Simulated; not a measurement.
Runs of the program on AlNi. The structure is orthorhombic, space group Cmmm (No. 65). Conventional cell: a = 3.877 Å, b = 3.906 Å, c = 3.099 Å, α = 90.00°, β = 90.00°, γ = 90.00°. Ni (site symmetry mmm) is surrounded by 8 Al at 2.48 to 2.49 Å and 4 Ni at 2.75 Å. Around Al (site symmetry mmm) lie 8 Ni at 2.48 to 2.49 Å and 4 Al at 2.75 Å. The cell comes from a database or a generator and needn't be the stable form of this composition.

```tsv
task	level	cell	cutoff (eV)	basis error allowed	gap on the mesh (eV)	pressure (GPa)	moment (μB)	V0 of scaled cells (Å³/atom)	B0 (GPa)
single point	PBEsol	as given	259	0.001 eV/atom	none	(b)	0.00	-	-
equation of state	r2SCAN	as given	-	0.001 eV/atom	-	-	-	11.79	174
single point	PBEsol	atoms moved at random, drawn with an rms of 0.05 Å	274	0.001 eV/atom	none	0.8	0.00	-	-
equation of state	LDA	as given	-	0.001 eV/atom	-	-	-	11.40	(a)
equation of state	PBEsol	as given	-	0.0005 eV/atom	-	-	-	11.77	172
```

Alike in all rows: potentials or basis all-electron LAPW, scalar-relativistic; spin collinear, ferromagnetic start; k mesh 10 × 10 × 9; smearing fermi-dirac 0.05 eV.

**Question.** Estimate the missing entries.

**Answer.** (a) 185; (b) 0.4.

Caveats: the starting moments weren't kept; the cell was scaled at fixed shape and fractional positions, which overstates the stiffness of a crystal with free parameters, most of all of layers and chains (some runs).

A gap of «none» marks a metal or a gap under the smearing width.

Wall times with 2 atoms in the input: PBEsol single point (2 runs), 25 s to 2.2 min each; PBEsol equation of state, 2.9 min; LDA equation of state, 4.2 min; r2SCAN equation of state, 7.2 min. They ran on 2 threads of AMD EPYC 7R43 (Zen 3) or Intel Xeon Platinum 8175M (Skylake/Cascade Lake). Each time covers all that its run computed. The hosts were shared, so the times are rough. The program was a development build.
